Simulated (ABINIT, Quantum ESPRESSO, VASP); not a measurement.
**One calculation of SiB6, 3 ways**

```
Si B
1.0
     4.13000    0.00000    0.00000
     0.00000    4.13000    0.00000
     0.00000    0.00000    4.13000
Si B
1 6
Direct
  0.99267 0.99778 0.99561
  0.49328 0.49301 0.78649
  0.50197 0.50369 0.20470
  0.50470 0.77719 0.49297
  0.78747 0.50343 0.49185
  0.49732 0.20994 0.49804
  0.20735 0.50418 0.50028
```

Atoms were shifted at random by some hundredths of an Å from the given cell, which wasn't relaxed again for these runs.

Alike in all runs: task single point; functional PBE; k mesh 7 × 7 × 7; occupations fermi-dirac, width 0.05 eV; no spin polarisation; no spin-orbit coupling. Pressure is positive in compression and, in plane waves, holds the error of the finite cutoff.

```tsv
program and potentials	plane-wave cutoff (eV)	notes	pressure (GPa)	largest force (eV/Å)	energy over the undisturbed cell (meV/atom)
VASP, PBE PAW files B, Si, 520 eV	520	-	5.44	4.915	-
ABINIT, JTH PAW PBE v2.0	408	-	5.59	4.954	32.63
Quantum ESPRESSO, SSSP 1.3 efficiency PBE	748	-	4.86	4.825	31.81
```

Force on atom 4 (B), eV/Å:

```
                   program and potentials       x      y      z
        VASP, PBE PAW files B, Si, 520 eV  -0.560  4.855  0.523
                 ABINIT, JTH PAW PBE v2.0  -0.560  4.894  0.525
Quantum ESPRESSO, SSSP 1.3 efficiency PBE  -0.554  4.766  0.516
```

The pressure spans 4.86 (Quantum ESPRESSO, SSSP 1.3 efficiency PBE) to 5.59 GPa (ABINIT, JTH PAW PBE v2.0).

Differences between rows come from potentials, basis sets and numerical settings, since the functional is the same but for its coding. Runs on potential files found faulty are left out.

Wall time of the runs with 7 atoms in the input: PBE single point in Quantum ESPRESSO, 2.8 min on one thread of Arm Neoverse V1. The hosts were shared, so the times are rough. Quantum ESPRESSO was version 7.5.
